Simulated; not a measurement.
Computed with DFT PBE, scalar-relativistic, plane waves, PAW. All cells share a 420 eV cutoff and Γ-centred k meshes spaced at most about 0.3 Å⁻¹ (about 0.25 or finer for metals, 2π included). No spin polarisation in the final relaxations.

All energies are static (0 K, no zero-point motion).

Compare these two cells of Zr₃Si₂, each relaxed at this level.

A.

Space group P6/mmm (No. 191). a = 5.533 Å, b = 5.533 Å, c = 4.705 Å, α = 90.00°, β = 90.00°, γ = 120.00°
| atom | site | symmetry | x | y | z |
| --- | --- | --- | --- | --- | --- |
| Zr | 3f | mmm | 0.5000 | 0.0000 | 0.0000 |
| Si | 2e | 6mm | 0.0000 | 0.0000 | 0.2479 |

B.

Space group Pm-3m (No. 221). a = 4.869 Å, b = 4.869 Å, c = 4.869 Å, α = 90.00°, β = 90.00°, γ = 90.00°
```
atom  site  symmetry       x       y       z
  Zr    3c    4/mm.m  0.0000  0.5000  0.5000
  Si    1a      m-3m  0.0000  0.0000  0.0000
  Si    1b      m-3m  0.5000  0.5000  0.5000
```

Question: Which would you expect to be lower, and how large is the difference?

Answer: B is lower, by 273 meV/atom. A has space group P6/mmm (No. 191), 24.9 Å³/atom and no gap on its mesh; B has space group Pm-3m (No. 221), 23.1 Å³/atom and no gap. Counting Si atoms around Zr (those within 1.25 times the shortest such distance or 1.15 times the sum of covalent radii), A has Zr 4 and B has Zr 2. A holds Si–Si chains (shortest 2.33 Å); in B the shortest Si–Si distance is 4.22 Å. The denser one is the lower, and pressure would at first widen the difference. Even the lower one lies +0.20 eV/atom against the reference forms of the elements (uncorrected), so neither is stable at this level. Both come from invented guesses. A third cell relaxed alike, in P4/mbm (a Materials Project cell), lies 1.09 eV/atom below the lower of the two.

Cells relaxed within their symmetry can be saddle points.

Run times: 3 of the runs behind this (PBE cell relaxation; inputs of 5 to 10 atoms) needed 27 s to 3.3 min of wall time each, on one thread of AMD EPYC 7R43 (Zen 3). Launch command: `dft run input.yaml --threads 1 --pin off --max-ram 2560MiB --backend cpu --events-out ev --progress --plain --runs-dir out`. The hosts were shared, and the program was a development build.
